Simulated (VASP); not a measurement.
# CsI (Fm-3m) in VASP: notebook

One crystal, CsI, is run at these levels: PBEsol; tasks: single point.

Everything below comes from runs of VASP 6.6.1. Logs are shortened: lines on timing, memory, paths and dates and some standing lists are left out, and cuts for length are marked.

**1. Starting point**

Symmetry: Fm-3m, No. 225, cubic system. The conventional cell has a = 7.810 Å, b = 7.810 Å, c = 7.810 Å, α = 90.00°, β = 90.00°, γ = 90.00°. Around Cs (site symmetry m-3m) lie 6 I at 3.91 Å. I (site symmetry m-3m) has 6 Cs at 3.91 Å as nearest neighbours.

The cell comes from a database or a generator and needn't be the stable form of this composition.

**2. Single point, PBEsol**

File INCAR:

```
PREC     = Accurate       # precision mode
ENCUT    = 400            # plane-wave cutoff, eV
EDIFF    = 1E-6           # SCF threshold, eV
ISMEAR   = 0              # smearing method
SIGMA    = 0.05           # smearing width, eV
LREAL    = F              # projectors in reciprocal space
LASPH    = T              # aspherical terms in the spheres
NELM     = 100            # most SCF steps
ALGO     = Normal         # electronic algorithm
ISIF     = 2              # what is computed and relaxed
LWAVE    = F              # write WAVECAR
LCHARG   = F              # write CHGCAR
GGA      = PS             # functional
ADDGRID  = F
```

File KPOINTS:

```
regular mesh
0
Gamma
  4 4 4
```

File POSCAR:

```
CsI
1.0
    0.0000000000      3.9050812520      3.9050812520
    3.9050812520      0.0000000000      3.9050812520
    3.9050812520      3.9050812520      0.0000000000
Cs I
1 1
Direct
    0.0000000000      0.0000000000      0.0000000000
    0.5000000000      0.5000000000      0.5000000000
```

Potentials or basis: VASP PAW PBE potentials, release 64 (Cs_sv, I).

Run with:

```
$ cat potpaw_PBE.64/Cs_sv/POTCAR potpaw_PBE.64/I/POTCAR > POTCAR
$ mpirun -np 1 vasp_std > vasp.out
```

OUTCAR:

```text
PREC = Accurate
   ENCUT = 400
   EDIFF = 1E-6
   ISMEAR = 0
   LREAL = F
   LASPH = T
   NELM = 100
   ISIF = 2
   GGA = PS

 Found      8 irreducible k-points:

 Following reciprocal coordinates:
            Coordinates               Weight
  0.000000  0.000000  0.000000      1.000000
  0.250000  0.000000  0.000000      8.000000
  0.500000  0.000000  0.000000      4.000000
  0.250000  0.250000  0.000000      6.000000
  0.500000  0.250000  0.000000     24.000000
 -0.250000  0.250000  0.000000     12.000000
   k-points           NKPTS =      8   k-points in BZ     NKDIM =      8   number of bands    NBANDS=     12
   number of dos      NEDOS =    301   number of ions     NIONS =      2
   total plane-waves  NPLWV =  46656
   dimension x,y,z NGX =    36 NGY =   36 NGZ =   36
   dimension x,y,z NGXF=    72 NGYF=   72 NGZF=   72
   ions per type =               1   1
   NGX,Y,Z   is equivalent  to a cutoff of  10.84, 10.84, 10.84 a.u.
   NGXF,Y,Z  is equivalent  to a cutoff of  21.67, 21.67, 21.67 a.u.
 SYSTEM =  unknown system
   PREC   = accura    normal or accurate (medium, high low for compatibility)
   ISTART =      0    job   : 0-new  1-cont  2-samecut
   ICHARG =      2    charge: 1-file 2-atom 10-const
   ISPIN  =      1    spin polarized calculation?
   LNONCOLLINEAR =      F non collinear calculations
   LSORBIT =      F    spin-orbit coupling
   LASPH  =      T    aspherical Exc in radial PAW
   ENCUT  =  400.0 eV  29.40 Ry    5.42 a.u.   9.01  9.01  9.01*2*pi/ulx,y,z
   NELM   =    100;   NELMIN=  2; NELMDL= -5     # of ELM steps
   EDIFF  = 0.1E-05   stopping-criterion for ELM
   LREAL  =      F    real-space projection
   EDIFFG = 0.1E-04   stopping-criterion for IOM
   NSW    =      0    number of steps for IOM
   IBRION =     -1    ionic relax: 0-MD 1-quasi-New 2-CG
   NFREE  =      0    steps in history (QN), initial steepest desc. (CG)
   ISIF   =      2    stress and relaxation
   ISYM   =      2    0-nonsym 1-usesym 2-fastsym
   POTIM  = 0.5000    time-step for ionic-motion
   TEBEG  =    0.0;   TEEND  =   0.0 temperature during run
   PSTRESS=    0.0 pullay stress
   NELECT =      16.0000    total number of electrons
   NUPDOWN=      -1.0000    fix difference up-down
   EMIN   =  10.00;   EMAX   =-10.00  energy-range for DOS
   EFERMI =   0.00;   METHOD = LEGACY
   ISMEAR =     0;   SIGMA  =   0.05  broadening in eV -4-tet -1-fermi 0-gaus
   EFERMI_NEDOS =   21; number of points for ismear=-14 and -15
   IALGO  =     38    algorithm
   IMIX   =      4    mixing-type and parameters
     AMIX     =   0.40;   BMIX     =  1.00
     AMIX_MAG =   1.60;   BMIX_MAG =  1.00
  volume/ion in A,a.u.               =      59.55       401.87
  Fermi-wavevector in a.u.,A,eV,Ry     =   0.838445  1.584432  9.564767  0.702991
  Thomas-Fermi vector in A             =   1.952501
   LORBIT       =      0    0 simple, 1 ext, 2 COOP (PROOUT), +10 PAW based schemes
   GGA     = PS    functional components
   LHFCALC =     F    Hartree Fock is set to
   AEXX    =    0.0000 exact exchange contribution
   IVDW    =     0    specifies the selected vdW correction
   LEPSILON=     F    determine dielectric tensor
   LRPA    =     F    only Hartree local field effects (RPA)
 non-spin polarized calculation
 Gauss-broadening in eV      SIGMA  =   0.05
  energy-cutoff  :      400.00
  volume of cell :      119.10
 maximum number of plane-waves:      2200
   NGX = 17   NGY = 17   NGZ = 17

 number of electron      16.0000001 magnetization

 Free energy of the ion-electron system (eV)
  ---------------------------------------------------
  ext. energy  EPLUGINS =         0.00000000
  ---------------------------------------------------
  free energy    TOTEN  =        -5.75480495 eV

  energy without entropy =       -5.75480495  energy(sigma->0) =       -5.75480495

 E-fermi :  -0.6059     XC(G=0):  -6.8742

 val. band max:       -0.8504672052   @ k =   0.0000   0.0000   0.0000
 cond. band min:       2.9258744451   @ k =   0.0000   0.0000   0.0000
 fundamental gap:      3.7763416503
 Fermi energy:        -0.6058686816

 k-point     1 :       0.0000    0.0000    0.0000
  band No.  band energies     occupation
      1     -20.7955      2.00000
      2     -11.0685      2.00000
      3      -7.5754      2.00000
      4      -7.5754      2.00000
      5      -7.5754      2.00000
      6      -0.8505      2.00000
      7      -0.8505      2.00000
      8      -0.8505      2.00000
      9       2.9259      0.00000
     10       4.7638      0.00000
     11       4.7638      0.00000
     12       4.7638      0.00000

 k-point     2 :       0.2500    0.0000    0.0000
  band No.  band energies     occupation
      1     -20.7918      2.00000
      2     -11.0875      2.00000
      3      -7.5772      2.00000
      4      -7.5772      2.00000
      5      -7.5557      2.00000
      6      -1.2969      2.00000
      7      -1.0269      2.00000
      8      -1.0269      2.00000
      9       3.9764      0.00000
     10       4.7978      0.00000
     11       5.3310      0.00000
     12       5.3310      0.00000

 k-point     3 :       0.5000    0.0000    0.0000
  band No.  band energies     occupation
      1     -20.7881      2.00000
      2     -11.1063      2.00000
      3      -7.5789      2.00000
      4      -7.5789      2.00000
      5      -7.5361      2.00000
      6      -1.6406      2.00000
      7      -1.1858      2.00000
      8      -1.1858      2.00000
      9       4.9082      0.00000
     10       5.4207      0.00000
     11       6.4659      0.00000
     12       6.4659      0.00000

 k-point     4 :       0.2500    0.2500    0.0000
  band No.  band energies     occupation
      1     -20.7907      2.00000
      2     -11.0739      2.00000
      3      -7.6078      2.00000
      4      -7.6078      2.00000
      5      -7.5733      2.00000
      6      -1.3514      2.00000
      7      -0.9178      2.00000
      8      -0.9178      2.00000
      9       3.9429      0.00000
     10       4.0265      0.00000
     11       5.6461      0.00000
     12       5.9488      0.00000

 k-point     5 :       0.5000    0.2500    0.0000
  band No.  band energies     occupation
      1     -20.7871      2.00000
      2     -11.0726      2.00000
      3      -7.6540      2.00000
      4      -7.6101      2.00000
      5      -7.5945      2.00000
      6      -1.3542      2.00000
      7      -1.1288      2.00000
      8      -1.0696      2.00000
      9       4.2767      0.00000
     10       5.2067      0.00000
     11       6.3633      0.00000
     12       6.5324      0.00000

 k-point     6 :      -0.2500    0.2500    0.0000
  band No.  band energies     occupation
      1     -20.7882      2.00000
      2     -11.0863      2.00000
      3      -7.6483      2.00000
      4      -7.5795      2.00000
      5      -7.5509      2.00000
      6      -1.4823      2.00000
      7      -1.1701      2.00000
      8      -1.0191      2.00000
      9       4.7590      0.00000
     10       4.8706      0.00000
     11       5.7880      0.00000
     12       5.9552      0.00000

 [... further k-points ...]
[... 5 lines left out ...]
  --------------------------------------------------------------------------------------
  -------------------------------------------------------------------------------------
  Total       -0.3999359     -0.3999359     -0.3999359     -0.0000000      0.0000000     -0.0000000
  in kB       -5.3799813     -5.3799813     -5.3799813     -0.0000000      0.0000000     -0.0000000
  external PRESSURE =      -5.3799813 kB  Pullay stress =       0.0000000 kB

 VOLUME and BASIS-vectors are now :
 -----------------------------------------------------------------------------
  energy-cutoff  :      400.00
  volume of cell :      119.10
      direct lattice vectors                 reciprocal lattice vectors
     0.000000000  3.905081252  3.905081252    -0.128038309  0.128038309  0.128038309
     3.905081252  0.000000000  3.905081252     0.128038309 -0.128038309  0.128038309
     3.905081252  3.905081252  0.000000000     0.128038309  0.128038309 -0.128038309

 POSITION                                       TOTAL-FORCE (eV/Angst)
 -----------------------------------------------------------------------------------
      0.00000      0.00000      0.00000         0.000000      0.000000     -0.000000
      3.90508      3.90508      3.90508        -0.000000     -0.000000      0.000000
 -----------------------------------------------------------------------------------
    total drift:                                0.000000      0.000000      0.000000

  FREE ENERGIE OF THE ION-ELECTRON SYSTEM (eV)
  ---------------------------------------------------
  free  energy   TOTEN  =        -5.7548049544 eV

  energy  without entropy=       -5.7548049544  energy(sigma->0) =       -5.75480495
```

It took 4.6 s on 1 thread of Intel Xeon 6975P-C (Granite Rapids), shared host; peak memory 0.19 GiB.

The run converged, but some of its settings lie outside the range that counts as converged, so its numbers aren't taken as properties of the crystal.

Results:

| Item | Value |
| --- | --- |
| Free energy | -5.7548 eV |
| Pressure | -0.5 GPa |
| Band gap on the k mesh | 3.78 eV, direct |

Caveat: the PAW data sets were made with another functional, which shifts forces and pressure a little; spin-orbit coupling is left out, which moves the levels of the heavy elements.

**3. Single point, PBEsol**

INCAR is that of step 2.

KPOINTS is that of step 2.

File POSCAR:

```
CsI
1.0
    0.0000000000      3.9050812520      3.9050812520
    3.9050812520      0.0000000000      3.9050812520
    3.9050812520      3.9050812520      0.0000000000
Cs I
1 1
Direct
    0.0068730000      0.0052240000      0.0037130000
    0.4739350000      0.5114000000      0.5078310000
```

Potentials or basis: VASP PAW PBE potentials, release 64 (Cs_sv, I).

Run with:

```
$ cat potpaw_PBE.64/Cs_sv/POTCAR potpaw_PBE.64/I/POTCAR > POTCAR
$ mpirun -np 1 vasp_std > vasp.out
```

It took 12 s on 1 thread of Intel Xeon 6975P-C (Granite Rapids), shared host; peak memory 0.21 GiB.

The run converged, but some of its settings lie outside the range that counts as converged, so its numbers aren't taken as properties of the crystal.

Results:

```yaml
Free_energy: -5.7467 eV
Pressure: -0.5 GPa
Largest_force: 0.103 eV/Å
Band_gap_on_the_k_mesh: 3.78 eV, direct
```

Caveat: the PAW data sets were made with another functional, which shifts forces and pressure a little; spin-orbit coupling is left out, which moves the levels of the heavy elements.

**4. Single point, PBEsol**

INCAR: that of step 3 with these lines changed.

```diff
@@ -1,3 +1,3 @@
 PREC     = Accurate       # precision mode
-ENCUT    = 400            # plane-wave cutoff, eV
+ENCUT    = 460            # plane-wave cutoff, eV
 EDIFF    = 1E-6           # SCF threshold, eV
```

KPOINTS is that of step 3.

File POSCAR:

```
CsI
1.0
    0.0000000000      3.9050812520      3.9050812520
    3.9050812520      0.0000000000      3.9050812520
    3.9050812520      3.9050812520      0.0000000000
Cs I
1 1
Direct
    0.0000000000      0.0000000000      0.0000000000
    0.5000000000      0.5000000000      0.5000000000
```

Potentials or basis: VASP PAW PBE potentials, release 64 (Cs_sv, I).

Run with:

```
$ cat potpaw_PBE.64/Cs_sv/POTCAR potpaw_PBE.64/I/POTCAR > POTCAR
$ mpirun -np 1 vasp_std > vasp.out
```

OUTCAR:

```text
PREC = Accurate
   ENCUT = 460
   EDIFF = 1E-6
   ISMEAR = 0
   LREAL = F
   LASPH = T
   NELM = 100
   ISIF = 2
   GGA = PS

 Found      8 irreducible k-points:

 Following reciprocal coordinates:
            Coordinates               Weight
  0.000000  0.000000  0.000000      1.000000
  0.250000  0.000000  0.000000      8.000000
  0.500000  0.000000  0.000000      4.000000
  0.250000  0.250000  0.000000      6.000000
  0.500000  0.250000  0.000000     24.000000
 -0.250000  0.250000  0.000000     12.000000
   k-points           NKPTS =      8   k-points in BZ     NKDIM =      8   number of bands    NBANDS=     12
   number of dos      NEDOS =    301   number of ions     NIONS =      2
   total plane-waves  NPLWV =  64000
   dimension x,y,z NGX =    40 NGY =   40 NGZ =   40
   dimension x,y,z NGXF=    80 NGYF=   80 NGZF=   80
   ions per type =               1   1
   NGX,Y,Z   is equivalent  to a cutoff of  12.04, 12.04, 12.04 a.u.
   NGXF,Y,Z  is equivalent  to a cutoff of  24.08, 24.08, 24.08 a.u.
 SYSTEM =  unknown system
   PREC   = accura    normal or accurate (medium, high low for compatibility)
   ISTART =      0    job   : 0-new  1-cont  2-samecut
   ICHARG =      2    charge: 1-file 2-atom 10-const
   ISPIN  =      1    spin polarized calculation?
   LNONCOLLINEAR =      F non collinear calculations
   LSORBIT =      F    spin-orbit coupling
   LASPH  =      T    aspherical Exc in radial PAW
   ENCUT  =  460.0 eV  33.81 Ry    5.81 a.u.   9.66  9.66  9.66*2*pi/ulx,y,z
   NELM   =    100;   NELMIN=  2; NELMDL= -5     # of ELM steps
   EDIFF  = 0.1E-05   stopping-criterion for ELM
   LREAL  =      F    real-space projection
   EDIFFG = 0.1E-04   stopping-criterion for IOM
   NSW    =      0    number of steps for IOM
   IBRION =     -1    ionic relax: 0-MD 1-quasi-New 2-CG
   NFREE  =      0    steps in history (QN), initial steepest desc. (CG)
   ISIF   =      2    stress and relaxation
   ISYM   =      2    0-nonsym 1-usesym 2-fastsym
   POTIM  = 0.5000    time-step for ionic-motion
   TEBEG  =    0.0;   TEEND  =   0.0 temperature during run
   PSTRESS=    0.0 pullay stress
   NELECT =      16.0000    total number of electrons
   NUPDOWN=      -1.0000    fix difference up-down
   EMIN   =  10.00;   EMAX   =-10.00  energy-range for DOS
   EFERMI =   0.00;   METHOD = LEGACY
   ISMEAR =     0;   SIGMA  =   0.05  broadening in eV -4-tet -1-fermi 0-gaus
   EFERMI_NEDOS =   21; number of points for ismear=-14 and -15
   IALGO  =     38    algorithm
   IMIX   =      4    mixing-type and parameters
     AMIX     =   0.40;   BMIX     =  1.00
     AMIX_MAG =   1.60;   BMIX_MAG =  1.00
  volume/ion in A,a.u.               =      59.55       401.87
  Fermi-wavevector in a.u.,A,eV,Ry     =   0.838445  1.584432  9.564767  0.702991
  Thomas-Fermi vector in A             =   1.952501
   LORBIT       =      0    0 simple, 1 ext, 2 COOP (PROOUT), +10 PAW based schemes
   GGA     = PS    functional components
   LHFCALC =     F    Hartree Fock is set to
   AEXX    =    0.0000 exact exchange contribution
   IVDW    =     0    specifies the selected vdW correction
   LEPSILON=     F    determine dielectric tensor
   LRPA    =     F    only Hartree local field effects (RPA)
 non-spin polarized calculation
 Gauss-broadening in eV      SIGMA  =   0.05
  energy-cutoff  :      460.00
  volume of cell :      119.10
 maximum number of plane-waves:      2698
 NGX is ok and might be reduce to    40
   NGX = 19   NGY = 19   NGZ = 19

 number of electron      15.9999997 magnetization

 Free energy of the ion-electron system (eV)
  ---------------------------------------------------
  ext. energy  EPLUGINS =         0.00000000
  ---------------------------------------------------
  free energy    TOTEN  =        -5.75459769 eV

  energy without entropy =       -5.75459769  energy(sigma->0) =       -5.75459769

 E-fermi :  -0.6061     XC(G=0):  -6.8743

 val. band max:       -0.8506404223   @ k =   0.0000   0.0000   0.0000
 cond. band min:       2.9256471993   @ k =   0.0000   0.0000   0.0000
 fundamental gap:      3.7762876216
 Fermi energy:        -0.6061186621

 k-point     1 :       0.0000    0.0000    0.0000
  band No.  band energies     occupation
      1     -20.7961      2.00000
      2     -11.0687      2.00000
      3      -7.5754      2.00000
      4      -7.5754      2.00000
      5      -7.5754      2.00000
      6      -0.8506      2.00000
      7      -0.8506      2.00000
      8      -0.8506      2.00000
      9       2.9256      0.00000
     10       4.7637      0.00000
     11       4.7637      0.00000
     12       4.7637      0.00000
[... 61 lines left out ...]
 k-point     6 :      -0.2500    0.2500    0.0000
  band No.  band energies     occupation
      1     -20.7887      2.00000
      2     -11.0865      2.00000
      3      -7.6483      2.00000
      4      -7.5795      2.00000
      5      -7.5508      2.00000
      6      -1.4824      2.00000
      7      -1.1703      2.00000
      8      -1.0193      2.00000
      9       4.7588      0.00000
     10       4.8704      0.00000
     11       5.7879      0.00000
     12       5.9551      0.00000

 [... further k-points ...]
[... 5 lines left out ...]
  --------------------------------------------------------------------------------------
  -------------------------------------------------------------------------------------
  Total       -0.3944432     -0.3944432     -0.3944432      0.0000000      0.0000000     -0.0000000
  in kB       -5.3060925     -5.3060925     -5.3060925      0.0000000      0.0000000     -0.0000000
  external PRESSURE =      -5.3060925 kB  Pullay stress =       0.0000000 kB

 VOLUME and BASIS-vectors are now :
 -----------------------------------------------------------------------------
  energy-cutoff  :      460.00
  volume of cell :      119.10
      direct lattice vectors                 reciprocal lattice vectors
     0.000000000  3.905081252  3.905081252    -0.128038309  0.128038309  0.128038309
     3.905081252  0.000000000  3.905081252     0.128038309 -0.128038309  0.128038309
     3.905081252  3.905081252  0.000000000     0.128038309  0.128038309 -0.128038309

 POSITION                                       TOTAL-FORCE (eV/Angst)
 -----------------------------------------------------------------------------------
      0.00000      0.00000      0.00000         0.000000     -0.000000     -0.000000
      3.90508      3.90508      3.90508         0.000000      0.000000      0.000000
 -----------------------------------------------------------------------------------
    total drift:                                0.000000     -0.000000     -0.000000

  FREE ENERGIE OF THE ION-ELECTRON SYSTEM (eV)
  ---------------------------------------------------
  free  energy   TOTEN  =        -5.7545976935 eV

  energy  without entropy=       -5.7545976935  energy(sigma->0) =       -5.75459769
```

OSZICAR:

```text
N       E                     dE             d eps       ncg     rms          rms(c)
DAV:   1     0.858114584761E+02    0.85811E+02   -0.55641E+03   192   0.982E+02
DAV:   2     0.143351583435E+01   -0.84378E+02   -0.80718E+02   304   0.155E+02
DAV:   3    -0.577451892087E+01   -0.72080E+01   -0.71886E+01   228   0.516E+01
DAV:   4    -0.589197848615E+01   -0.11746E+00   -0.11742E+00   240   0.804E+00
DAV:   5    -0.589363730801E+01   -0.16588E-02   -0.16588E-02   232   0.104E+00    0.140E+00
DAV:   6    -0.575659861246E+01    0.13704E+00   -0.19755E-01   216   0.194E+00    0.101E+00
DAV:   7    -0.574188250284E+01    0.14716E-01   -0.14806E-01   224   0.169E+00    0.579E-01
DAV:   8    -0.575265926783E+01   -0.10777E-01   -0.12999E-02   200   0.698E-01    0.731E-02
DAV:   9    -0.575437433448E+01   -0.17151E-02   -0.26797E-03   224   0.285E-01    0.850E-02
DAV:  10    -0.575457916141E+01   -0.20483E-03   -0.24067E-04   208   0.919E-02    0.192E-02
DAV:  11    -0.575459191098E+01   -0.12750E-04   -0.12969E-04   204   0.594E-02    0.817E-03
DAV:  12    -0.575459741649E+01   -0.55055E-05   -0.10579E-05   228   0.216E-02    0.490E-03
DAV:  13    -0.575459769351E+01   -0.27702E-06   -0.10524E-06   160   0.527E-03
   1 F= -.57545977E+01 E0= -.57545977E+01  d E =-.542736E-13
```

It took 6.2 s on 1 thread of Intel Xeon 6975P-C (Granite Rapids), shared host; peak memory 0.23 GiB.

The run converged, but some of its settings lie outside the range that counts as converged, so its numbers aren't taken as properties of the crystal.

Results:

```yaml
Free_energy: -5.7546 eV
Pressure: -0.5 GPa
Band_gap_on_the_k_mesh: 3.78 eV, direct
```

Caveat: the PAW data sets were made with another functional, which shifts forces and pressure a little; spin-orbit coupling is left out, which moves the levels of the heavy elements.
